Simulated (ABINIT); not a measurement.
Set up this calculation in ABINIT 10.8.3 (patched build), as the native input.

```
Task                : equation of state
Functional          : revPBE
Potentials or basis : JTH PAW PBE v2.0
Cutoff              : 762 eV
k mesh              : 10 × 10 × 10
Occupations         : fermi-dirac, width 0.05 eV
Spin                : collinear spin, ferromagnetic start
Starting moments    : [3.0] μB
Fine-grid cutoff    : 1360.57 eV
```

Cr:

```
Cr
1.0
    -1.48445    1.48445    1.48445
     1.48445   -1.48445    1.48445
     1.48445    1.48445   -1.48445
Cr
1
Direct
  0.00000 0.00000 0.00000
```

The input as run:

run.abi

```
# Datasets: one volume each
ndtset 7
getwfk -1
scalecart1 3*0.9795861087
scalecart2 3*0.9864848297
scalecart3 3*0.9932883884
scalecart4 3*1.0000000000
scalecart5 3*1.0066227096
scalecart6 3*1.0131594038
scalecart7 3*1.0196128224

# Pseudopotentials
pp_dirpath "./"
pseudos "Cr.GGA_PBE-JTH.xml"

# Structure
acell 3*1.0 Angstrom
rprim
    -1.4844496776     1.4844496776     1.4844496776
     1.4844496776    -1.4844496776     1.4844496776
     1.4844496776     1.4844496776    -1.4844496776
ntypat 1
znucl 24
natom 1
typat 1
xred
     0.0000000000     0.0000000000     0.0000000000

# Plane-wave basis
ecut 28.0
pawecutdg 50.0
pawxcdev 0

# k points
kptopt 1
ngkpt 10 10 10
nshiftk 1
shiftk 0.0 0.0 0.0

# Exchange and correlation
ixc 14

# Bands and occupations
nband 12
occopt 3
tsmear 0.05 eV

# Spin
nsppol 2
spinat
     0.0000000000     0.0000000000     3.0000000000

# SCF cycle
nstep 100
tolvrs 1.0e-9

# Output
iomode 3
prtwf 1
prtden 0
prteig 0
prtebands 0
enunit 2
```

Potentials or basis: JTH PAW PBE v2.0.

Run with:

```console
$ abinit run.abi > log 2>&1
```

It gave:

* Equilibrium volume: 11.70 Å³/atom (rough: see the caveat)
* Bulk modulus: 240 GPa (rough)

Caveat: pressures at fixed basis lie under the slope of the energies; the minimum lies near or beyond the end of the volumes run; the PAW data sets were made with another functional, which shifts forces and pressure a little.

It took 4.7 min on 1 thread of AMD EPYC 7R43 64-Core Processor (Zen 3), on a shared host, peak memory 0.18 GiB.
